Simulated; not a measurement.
FePt3: do energies and stresses tell the same story?

Computed with DFT r2SCAN, scalar-relativistic, plane waves, PAW.

Settings: cutoff 500 eV, Γ-centred mesh 12×12×12 on the computed 4-atom cell, Gaussian smearing of 0.10 eV; collinear spin from starting moments 3.92 0.49 0.49 0.49 μB.

Relaxed cell: Pm-3m, a = 3.889 Å, b = 3.889 Å, c = 3.889 Å, α = 90.00°, β = 90.00°, γ = 90.00°, 4 atoms in the primitive cell. Whether it is the stable form of this composition wasn't checked.

Energies at zero smearing and pressures from the stress tensor, at volumes with shape and atoms relaxed:
| V (Å³/atom) | E − E(first) (meV/atom) | P (GPa) |
| --- | --- | --- |
| 13.824 | 0.00 | 17.81 |
| 14.265 | -35.22 | 8.10 |
| 14.706 | -46.04 | 0.01 |
| 15.148 | -36.51 | -6.73 |
| 15.589 | -10.05 | -12.33 |

Question: Check P = −dE/dV between neighbouring volumes, and get the bulk modulus from the pressures alone.

Answer: With 1 eV/Å³ = 160.2 GPa:
```
middle V (Å³/atom)  −ΔE/ΔV (GPa) mean P (GPa)
            14.045        12.792        12.957
            14.486         3.926         4.056
            14.927        -3.458        -3.359
            15.368        -9.609        -9.531
```

The two differ by 0.17 GPa at most. The mean of two end pressures misses the average over a step by about ΔV² P″/12, up to 0.15 GPa here; with that taken off 0.02 GPa remains. Around V = 14.706 Å³/atom, the two neighbours give B = −V ΔP/ΔV = 14.706 × 14.83 / 0.882 = 247.2 GPa, against B0 = 245.4 GPa from the Birch–Murnaghan fit of the energies.

The state reached may not be the lowest one. Spin-orbit coupling is left out, which matters for the bands of heavy elements. Only parallel moments were tried here.

Only this magnetic start was tried.

Cost: 6 runs of about 13 core-minutes in all, on Intel Xeon 6975P-C (Granite Rapids) (shared hosts).